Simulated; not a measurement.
**AlP with Sn replacing P: Gradients around a point defect**

Defect: Sn replacing P, cell charge -1, 54 atoms; a supercell of AlP (zinc blende type, F-43m) built from an entry of the Crystallography Open Database (COD) (the entry's cell lengths or inner coordinates differ somewhat from later room-temperature determinations), with all atoms left at the host's positions.

Space group F-43m (No. 216); a = 16.3530 Å.

```
site  Wyckoff  site symmetry       x       y       z
 Al1      16e            .3m  0.4167  0.0833  0.4167
 Al3      24g           2.mm  0.7500  0.0833  0.7500
 Al5      48h            ..m  0.7500  0.9167  0.5833
Al14       4d           -43m  0.7500  0.7500  0.7500
Al18      16e            .3m  0.0833  0.5833  0.9167
  Sn       4a           -43m  0.5000  0.0000  0.5000
 P29      48h            ..m  0.6667  0.0000  0.6667
 P32      16e            .3m  0.8333  0.8333  0.6667
 P36      16e            .3m  0.1667  0.6667  0.8333
 P42      24f           2.mm  0.0000  0.6667  0.0000
```

One atom of each set is listed; the run and its k-mesh use a cell of 54 atoms with edges of 11.56, 11.56, 11.56 Å.

All values are calculated (DFT, PBE, plane waves and PAW, scalar-relativistic, 420 eV cutoff, Γ-centred 2×2×2 k-points, Fermi–Dirac smearing 0.01 eV, cell charge -1), not measured.

V_zz is the principal component of the electric field gradient with the largest magnitude, η = (V_xx − V_yy)/V_zz and C_Q = eQV_zz/h.

Moments used: Q(27Al) = 146.6 mb. A dash for C_Q marks nuclei without such a moment.

Q: What gradients do the nuclei at and around the defect feel?

A: The run is not spin-polarised.

```csv
site,atoms alike,distance (Å),V_zz (10²¹ V/m²),η,C_Q (MHz)
Sn,1,0.00,0.00,–,–
Al1,4,2.36,-2.79,0.00,-9.89
P29,12,3.85,-1.13,0.23,–
Al5,12,4.52,0.14,0.88,0.496
P42,6,5.45,0.10,0.16,–
Al3,6,5.94,0.26,0.03,0.910
P32,4,6.68,0.23,0.00,–
Al14,1,7.08,0.00,–,0
```

The nearest sites are listed, then the nearest (where missing) and the farthest of each element: 8 of 10 sites, with |V_zz| up to 0.27 on the others.

In the pure host every site is cubic and has no gradient, so all of these come from the defect and its images.

The impurity has 4 Al at 2.36 Å. Its isomer shift, from the density at the nucleus and a line fitted to measured compounds (rms miss 0.12 mm/s), is 1.70 mm/s against SnO₂, with ΔE_Q = 0.00 mm/s.

The defect repeats with the cell of 54 atoms, so it feels its images. Al3, P32 and Al14 lie about as near to a second image as to the first, so V_zz and η there (zeros too) aren't those beside a lone defect. A uniform background compensates the cell's charge. Without spin–orbit coupling (the program notes it for Sn) the gradients can shift by some per cent, and by up to a factor of two as the program warns. With a gap of 0.9 eV on this mesh, small gradients can still move by 0.1 × 10²¹ V/m² or more as the k-mesh gets denser. The neighbours have not yet relaxed around the defect (largest force 2.1 eV/Å), and relaxing can change the values around it severalfold. Where η is near 1 the sign of V_zz means little.

Timing: the run behind this (54 atoms in its input) took 83 s on one thread of Arm Neoverse V1, with a peak memory of 1.6 GiB. Command: `dft run input.yaml --threads 1 --pin off --max-ram 3072MiB --backend cpu --events-out ev --progress --plain --runs-dir out`. The machine was shared with other jobs. The program was a development build.
